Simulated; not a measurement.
# ZrH, before and after

The guess for ZrH was made by a generator: species swapped into a database cell of WN (Fm-3m, No. 225), with H on the W sites and Zr on the N sites. The dimensions are guesses.

start.cif

```cif
data_structure
_symmetry_space_group_name_H-M 'Fm-3m'
_symmetry_Int_Tables_number 225
_cell_length_a 4.3065
_cell_length_b 4.3065
_cell_length_c 4.3065
_cell_angle_alpha 90.000
_cell_angle_beta 90.000
_cell_angle_gamma 90.000
_cell_volume 79.87
loop_
_atom_site_label
_atom_site_type_symbol
_atom_site_symmetry_multiplicity
_atom_site_Wyckoff_symbol
_atom_site_fract_x
_atom_site_fract_y
_atom_site_fract_z
_atom_site_occupancy
Zr1 Zr 4 b 0.50000 0.00000 0.00000 1
H1 H 4 a 0.00000 0.00000 0.00000 1
```

All numbers below come from DFT PBE, scalar-relativistic, plane waves, PAW. Cutoff 420 eV, Gaussian smearing, Γ-centred meshes. Cell and atoms relax first on a coarse mesh and then on a finer one. In between, the cell is made exact in the group found at 0.06 Å. In metals the finer mesh still leaves noise of several meV/atom or more. The steps can't lower the symmetry of their start. No spin polarisation in the relaxation; trial moments died out in a coarse test.

end.cif

```cif
data_structure
_symmetry_space_group_name_H-M 'Fm-3m'
_symmetry_Int_Tables_number 225
_cell_length_a 4.5959
_cell_length_b 4.5959
_cell_length_c 4.5959
_cell_angle_alpha 90.000
_cell_angle_beta 90.000
_cell_angle_gamma 90.000
_cell_volume 97.08
loop_
_atom_site_label
_atom_site_type_symbol
_atom_site_symmetry_multiplicity
_atom_site_Wyckoff_symbol
_atom_site_fract_x
_atom_site_fract_y
_atom_site_fract_z
_atom_site_occupancy
Zr1 Zr 4 b 0.50000 0.00000 0.00000 1
H1 H 4 a 0.00000 0.00000 0.00000 1
```

The symmetry stays Fm-3m (No. 225). The end has the rock salt type. The volume per atom grows by 21.5 %, from 10.0 to 12.1 Å³. The shortest distance goes from 2.15 Å (Zr–H) to 2.30 Å (Zr–H). The energy falls by about 0.21 eV/atom (the start's value is from the coarse mesh).

```
Volume per atom                             : 12.13 Å³
Density                                     : 6.31 g/cm³
Formation energy                            : −0.32 eV/atom
Gap on the 20×20×20 mesh of the 2-atom cell : 0 eV (a metal)
```

Formation energies are uncorrected and refer to the elements' standard structures at the same level (H₂ as a molecule).

The last run used Gaussian smearing of 0.10 eV. With hydrogen, zero-point motion can shift formation energies by some tens of meV/atom. A structure relaxed within its symmetry needn't be a true minimum. In all, the 3 runs took 24 s on 1 thread of Arm Neoverse V1, on a shared host. Another cell of ZrH relaxed alike, in P4_2/mmc (a cell as deposited in COD), lies 112 meV/atom lower, so this cell isn't the stable form at this level.
